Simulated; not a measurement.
This script for the program's Python interface starts 5 runs on LiAg, space group Pm-3m. What input does the engine get in each?

`compress_liag.py`:
```python
from dataclasses import dataclass

import dft as az
import numpy as np


@dataclass(frozen=True)
class Options:
    mesh: tuple[int, ...] = (7, 7, 7)
    width_ev: float = 0.05


opts = Options()

def edges_and_angles(cell):
    cell = np.asarray(cell)
    a, b, c = np.linalg.norm(cell, axis=1)
    cosines = cell[1] @ cell[2] / (b * c), cell[0] @ cell[2] / (a * c), cell[0] @ cell[1] / (a * b)
    return (a, b, c, *np.degrees(np.arccos(cosines)))

system = (
    az.Lattice.cubic(3.168)
    .space_group(221)
    .atom('Li', [0.0, 0.0, 0.0])
    .atom('Ag', [0.5, 0.5, 0.5])
)

calc = (
    system.calculation()
    .functional(az.Functional.LDA)
    .kpoints(*opts.mesh)
    .occupations(az.OccupationsMethod.FERMI_DIRAC, width=opts.width_ev)
)

rows = []
for pressure in [0, 2, 4, 6, 8]:
    result = calc.relax(cell=True, pressure=pressure, max_steps=100).run(threads=1)
    cell = result.lattice.cell_ang
    n_atoms = len(result.lattice.sites)
    volume = abs(np.linalg.det(cell)) / n_atoms
    enthalpy = result.report['free_energy_ev'] / n_atoms + pressure * volume / 160.21766
    rows.append((pressure, volume, enthalpy, *edges_and_angles(cell)))
    print(f'{pressure} GPa done: {volume:.4f} A^3/atom')

print(' P (GPa)  V (A^3/atom)  H (eV/atom)     a       b       c')
for row in rows:
    print('{:8.1f} {:12.4f} {:14.5f} {:7.4f} {:7.4f} {:7.4f}'.format(*row[:6]))
p, v = np.array([row[0] for row in rows], float), np.array([row[1] for row in rows])
print('mean bulk modulus between rows (GPa):', np.round(-np.diff(p) / np.diff(np.log(v)), 1))
```

Run 1:
```yaml
crystal:
  lattice:
    bravais: cubic
    a: 3.168
  space_group: 221
  atoms:
    - { symbol: Li, position: [0.0, 0.0, 0.0] }
    - { symbol: Ag, position: [0.5, 0.5, 0.5] }
kpoints:
  mp_grid:
    grid: [7, 7, 7]
hamiltonian:
  xc: lda
scf:
  occupations:
    method: fermi_dirac
    width: 0.05
relax:
  max_steps: 100
  cell:
    p_target: 0.0
```

Run 2, against run 1:
```diff
-    p_target: 0.0
+    p_target: 2.0
```

Run 3, against run 1:
```diff
-    p_target: 0.0
+    p_target: 4.0
```

Run 4, against run 1:
```diff
-    p_target: 0.0
+    p_target: 6.0
```

Run 5, against run 1:
```diff
-    p_target: 0.0
+    p_target: 8.0
```

```console
$ python compress_liag.py
DeckWarning: basis.ecutwfc = 420 eV, auto-derived from the records' recommended cutoffs: set by Li (normal level)
0 GPa done: 14.1972 A^3/atom
2 GPa done: 13.7539 A^3/atom
4 GPa done: 13.3762 A^3/atom
6 GPa done: 13.0511 A^3/atom
8 GPa done: 12.7623 A^3/atom
 P (GPa)  V (A^3/atom)  H (eV/atom)     a       b       c
     0.0      14.1972    -3830.10605  3.0508  3.0508  3.0508
     2.0      13.7539    -3829.93168  3.0187  3.0187  3.0187
     4.0      13.3762    -3829.76240  2.9908  2.9908  2.9908
     6.0      13.0511    -3829.59749  2.9664  2.9664  2.9664
     8.0      12.7623    -3829.43642  2.9443  2.9443  2.9443
mean bulk modulus between rows (GPa): [63.  71.8 81.3 89.4]
```
(Warnings from the package without file and line.)

The volume falls from 14.20 Å³ an atom at 0 GPa to 12.76 at 8 GPa, by 10.1 %. Between 0 and 2 GPa, -V dP/dV is about 63 GPa, a mean over that step.

Reading the output:
- Absolute energies stand on the zero of these potentials, so only differences at equal settings mean something.
- At a fixed pressure a relaxation lowers the enthalpy F + PV, while F alone can rise.
- For a metal this k-point mesh is coarse: on a finer one energies can move by several to tens of meV an atom and pressures by half a GPa or more, differences at one mesh by less.
- The structure is a deposited one; some such entries were measured under pressure or heat, so a shift against it needn't be the functional's error alone.
- Symmetry holds the cell in this phase, whether or not it is the stable one at each pressure.
- It ran for 13 s on 1 thread of Arm Neoverse V2 (shared host), peak memory 0.35 GiB.
